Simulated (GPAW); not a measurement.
Runs of GPAW 26.7.0 on SrCl2. It takes space group Fm-3m (No. 225, cubic). The conventional cell has a = 6.977 Å, b = 6.977 Å, c = 6.977 Å, α = 90.00°, β = 90.00°, γ = 90.00°. Sr (site symmetry m-3m) has 8 Cl at 3.02 Å as nearest neighbours. Cl (site symmetry -43m) has 4 Sr at 3.02 Å as nearest neighbours. 

```tsv
task	level	potentials or basis	cell	k mesh	cutoff (eV)	smearing	maxiter	convergence	valence bands	conduction bands	response ecut	gap on the mesh (eV)	pressure (GPa)
single point	LDA	the program's PAW data sets (release 1.2.1) made for this functional, pw	as given	5 × 5 × 5	450	fermi-dirac 0.05 eV	120	default	-	-	-	4.96	-3.0
relaxation of cell and atoms	PBEsol	PAW data sets generated in the run's folder for this functional, pw	relaxed to 30 GPa	7 × 7 × 7	600	fermi-dirac 0.05 eV	150	density=1e-05 forces=0.0001	-	-	-	(a)	30.0
dielectric tensor	PBE	GPAW PAW data sets (gpaw-data 1.2.1), pw	as given	5 × 5 × 5	450	fermi-dirac 0.001 eV	150	-	-	-	80 eV	5.42	-
single point	PBE	GPAW PAW data sets (gpaw-data 1.2.1), pw	as given	5 × 5 × 5	450	fermi-dirac 0.05 eV	120	default	-	-	-	5.42	0.8
relaxation of cell and atoms	PBEsol	PAW data sets generated in the run's folder for this functional, pw	relaxed to 5 GPa	7 × 7 × 7	600	fermi-dirac 0.05 eV	150	density=1e-05 forces=0.0001	-	-	-	(b)	5.0
relaxation of cell and atoms	PBEsol	PAW data sets generated in the run's folder for this functional, pw	relaxed to 2 GPa	7 × 7 × 7	600	fermi-dirac 0.05 eV	150	density=1e-05 forces=0.0001	-	-	-	5.42	2.0
```

Alike in all rows: no spin polarisation.

Task: Estimate the missing entries.

Result: (a) 4.99; (b) 5.37.

Caveats: an odd mesh through Γ misses points on the zone boundary, where band edges often lie; the real-space grid changes only in steps as the cell moves (some runs); the cutoff is short for stress and forces, so pressures can be off by a GPa or more (some runs); the long-wavelength limit can be off by a per cent or two (some runs).

A k mesh can miss the band edges, and the runs leave out spin-orbit coupling on Sr.

Time and hardware: 6 timed runs behind this (inputs of 3 atoms) took 6.3 s to 7.2 min of wall time each (median 60 s), on one thread of Intel Xeon 6975P-C (Granite Rapids) or Intel Xeon Platinum 8488C (Sapphire Rapids). Of these: LDA single point, 6.3 s; PBE single point, 7.5 s; PBEsol cell relaxation (3 runs), 51 to 76 s each. The times give a sense of scale, and aren't a controlled comparison. The hosts were shared with other jobs.
